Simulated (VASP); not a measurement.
# PbI₂: forms and broadenings of the independent-particle spectrum

PbI₂, P-3m1 (no. 164), 3 atoms in the cell. PBE, independent-particle dielectric function; PAW potentials Pb_d, I (PBE set).

## Input

INCAR.step1:
```
PREC     = Accurate       # precision mode
ENCUT    = 280            # plane-wave cutoff, eV
ISMEAR   = 0              # smearing method
SIGMA    = 0.02           # smearing width, eV
EDIFF    = 1E-8           # SCF threshold, eV
LASPH    = T              # aspherical terms in the spheres
KPAR     = 4            
LWAVE    = F              # write WAVECAR
LCHARG   = F              # write CHGCAR
LEPSILON = T              # dielectric tensor by DFPT
```

INCAR.step2, as INCAR.step1 but for:
```
- LWAVE = F
- LEPSILON = T
+ LWAVE = T
+ NBANDS = 54
```

INCAR.step3, as INCAR.step2 but for:
```
- EDIFF = 1E-8
- LWAVE = T
+ EDIFF = 1E-7
+ LWAVE = F
+ LOPTICS = T
+ NEDOS = 2000
+ CSHIFT = 0.1
+ ALGO = None
+ NELM = 1
+ ISTART = 1
```

INCAR.step4, as INCAR.step3 but for:
```
+ LNABLA = T
```

INCAR.step5, as INCAR.step4 but for:
```
- LNABLA = T
+ LPEAD = T
+ IPEAD = 2
```

INCAR.step6, as INCAR.step5 but for:
```
- IPEAD = 2
+ IPEAD = 1
```

INCAR.step7 changes the same tag again: IPEAD = 4.

INCAR.step8, as INCAR.step7 but for:
```
- CSHIFT = 0.1
- LPEAD = T
- IPEAD = 4
+ CSHIFT = 0.2
```

INCAR.step9, as INCAR.step8 but for:
```
- CSHIFT = 0.2
+ CSHIFT = 0.5
```

INCAR.step10 changes the same tag again: CSHIFT = 0.01.

INCAR.step11, as INCAR.step10 but for:
```
- ISMEAR = 0
- CSHIFT = 0.01
+ ISMEAR = -5
+ CSHIFT = 0.1
```

INCAR.step12, as INCAR.step11 but for:
```
- ISMEAR = -5
- SIGMA = 0.02
+ ISMEAR = 0
+ SIGMA = 0.2
```

INCAR.step13, as INCAR.step12 but for:
```
- SIGMA = 0.2
+ SIGMA = 0.02
+ OMEGAMAX = 12
```

INCAR.step14, as INCAR.step13 but for:
```
- OMEGAMAX = 12
+ OMEGAMAX = 60
```

KPOINTS:
```
k-points
0
Gamma
  8 8 6
```

POSCAR:
```
PbI2
1.0
    4.5550000000      0.0000000000      0.0000000000
   -2.2775000000      3.9447457142      0.0000000000
    0.0000000000      0.0000000000      6.9770000000
Pb I
1 2
Direct
    0.0000000000      0.0000000000      0.0000000000
    0.6666666667      0.3333333333      0.7350000000
    0.3333333333      0.6666666667      0.2650000000
```

Commands (each step's output is kept before the next begins):
```
cat potpaw_PBE.64/Pb_d/POTCAR potpaw_PBE.64/I/POTCAR > POTCAR
cp INCAR.step1 INCAR
mpirun -np 4 vasp_std > vasp.out
rm WAVECAR CHG
cp INCAR.step2 INCAR
mpirun -np 4 vasp_std > vasp.out
cp INCAR.step3 INCAR
mpirun -np 4 vasp_std > vasp.out
cp INCAR.step4 INCAR
mpirun -np 4 vasp_std > vasp.out
cp INCAR.step5 INCAR
mpirun -np 4 vasp_std > vasp.out
cp INCAR.step6 INCAR
mpirun -np 4 vasp_std > vasp.out
cp INCAR.step7 INCAR
mpirun -np 4 vasp_std > vasp.out
cp INCAR.step8 INCAR
mpirun -np 4 vasp_std > vasp.out
cp INCAR.step9 INCAR
mpirun -np 4 vasp_std > vasp.out
cp INCAR.step10 INCAR
mpirun -np 4 vasp_std > vasp.out
cp INCAR.step11 INCAR
mpirun -np 4 vasp_std > vasp.out
cp INCAR.step12 INCAR
mpirun -np 4 vasp_std > vasp.out
cp INCAR.step13 INCAR
mpirun -np 4 vasp_std > vasp.out
cp INCAR.step14 INCAR
mpirun -np 4 vasp_std > vasp.out
```

## Result

- Direct gap on the mesh (eV): 2.21
- Gap on the mesh (eV): 2.21
- Bands: 54

One ground state, settings moved in the last step alone:

| Settings | ε at zero frequency | Mean energy of the absorption, weighted by Im ε (eV) | Time (s) |
|---|---|---|---|
| longitudinal form, CSHIFT 0.1 | 7.10 | 5.79 | 6 |
| transversal form (LNABLA) | 7.28 | 5.85 | 5 |
| finite differences (LPEAD), order 2 | 7.08 | 5.80 | 15 |
| finite differences (LPEAD), order 1 | 6.91 | 5.88 | 9 |
| finite differences (LPEAD), order 4 | 7.10 | 5.79 | 18 |
| CSHIFT 0.2 | 7.09 | 5.79 | 5 |
| CSHIFT 0.5 | 7.02 | 5.81 | 5 |
| tetrahedron method | 7.03 | 5.83 | 7 |
| SIGMA 0.2 | 7.10 | 5.79 | 7 |
| OMEGAMAX 12, which cuts the spectrum short | 6.88 | 5.77 | 6 |
| OMEGAMAX 60 | 7.10 | 5.79 | 7 |

The mean energy covers the spectrum up to 12 eV.

On the same mesh, density-functional perturbation theory with local fields gives ε = 6.15.

Limits: Spin-orbit coupling is left out, which can matter with atoms this heavy; ε and the spectrum are means over the tensor's diagonal, which can differ by direction here.

VASP 6.6.1 took 388 s on 4 cores (Intel Xeon Platinum 8488C (Sapphire Rapids)), a shared host.
